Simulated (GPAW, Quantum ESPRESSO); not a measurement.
Given: the input of a run of GPAW 26.7.0 (ASE script) on CdInS2. Atoms were shifted at random by some hundredths of an Å from the given cell, which wasn't relaxed again for these runs. The cell comes from a database or a generator and needn't be the stable form of this composition.

File run.py:

```python
from ase import Atoms
from ase.dft.bandgap import bandgap
from ase.io import write
from ase.units import GPa
from gpaw import GPAW, PW

atoms = Atoms(['In', 'Cd', 'S', 'S'],
              cell=[[3.8694961422, 0.0, 0.0],
                    [-1.9347480711, 3.351081959, 0.0],
                    [0.0, 0.0, 6.810529]],
              scaled_positions=[[0.010585, 0.009661, 0.501586],
                                [-0.003257, -0.000906, -0.000251],
                                [0.346299, 0.689095, 0.245201],
                                [0.675566, 0.333135, 0.753047]],
              pbc=True)

calc = GPAW(mode=PW(600),
            xc='PBE',
            kpts={'size': (8, 8, 4), 'gamma': True},
            occupations={'name': 'fermi-dirac', 'width': 0.05},
            nbands=32,
            convergence={'density': 1e-05, 'energy': 1e-05},
            maxiter=150,
            txt='gpaw.txt')
atoms.calc = calc
energy = atoms.get_potential_energy()
forces = atoms.get_forces()
stress = atoms.get_stress()
calc.write('gs.gpw')
write('result.traj', atoms)
print(f'Energy: {energy:.6f} eV')
print('Forces (eV/A):')
print(forces.round(4))
print('Stress (GPa):', (stress / GPa).round(3))
print('Fermi level:', round(calc.get_fermi_level(), 4), 'eV')
print(f'Gap: {bandgap(calc)[0]:.4f} eV, direct: {bandgap(calc, direct=True)[0]:.4f} eV')
```

Potentials or basis: GPAW PAW data sets (gpaw-data 1.2.1), pw.

Launch:

```sh
$ OMP_NUM_THREADS=1 python run.py
```

Question: Translate it to Quantum ESPRESSO 7.5. Potentials or basis there: SSSP 1.3 efficiency PBE, cutoff 816 eV.

Answer: As run (cutoffs and basis follow the program's own potentials, and thresholds, step limits or extra output files can differ):

The input pw.in:

```
&CONTROL
  calculation = 'scf'
  prefix = 'pwscf'
  outdir = './tmp'
  pseudo_dir = './pseudo'
  tprnfor = .true.
  tstress = .true.
  disk_io = 'nowf'
/
&SYSTEM
  ibrav = 0
  nat = 4
  ntyp = 3
  ecutwfc = 60
  ecutrho = 480
  nbnd = 27
  occupations = 'smearing'
  smearing = 'fd'
  degauss = 0.00367493
/
&ELECTRONS
  conv_thr = 8d-10
  electron_maxstep = 120
  mixing_beta = 0.5
/
ATOMIC_SPECIES
In   114.8180 In.pbe-dn-rrkjus_psl.0.2.2.UPF
Cd   112.4140 Cd.pbe-dn-rrkjus_psl.0.3.1.UPF
S     32.0600 s_pbe_v1.4.uspp.F.UPF
CELL_PARAMETERS angstrom
   3.8694961422    0.0000000000    0.0000000000
  -1.9347480711    3.3510819590    0.0000000000
   0.0000000000    0.0000000000    6.8105290000
ATOMIC_POSITIONS crystal
In     0.0105850000    0.0096610000    0.5015860000
Cd    -0.0032570000   -0.0009060000   -0.0002510000
S      0.3462990000    0.6890950000    0.2452010000
S      0.6755660000    0.3331350000    0.7530470000
K_POINTS automatic
8 8 4 0 0 0
```

Potentials or basis: SSSP 1.3 efficiency PBE.

The run is started by

```sh
$ OMP_NUM_THREADS=1 pw.x -in pw.in > pw.out
```

Both were run:

|  | GPAW | Quantum ESPRESSO |
| --- | --- | --- |
| Pressure | -0.3 GPa | 0.0 GPa |
| Largest force | 0.115 eV/Å | 0.117 eV/Å |

Pressure is positive in compression.

Wall-clock times with 4 atoms in the input: PBE single point in Quantum ESPRESSO, 6.7 min, on one thread of Arm Neoverse V1. The hosts were shared with other jobs, which can slow a run.
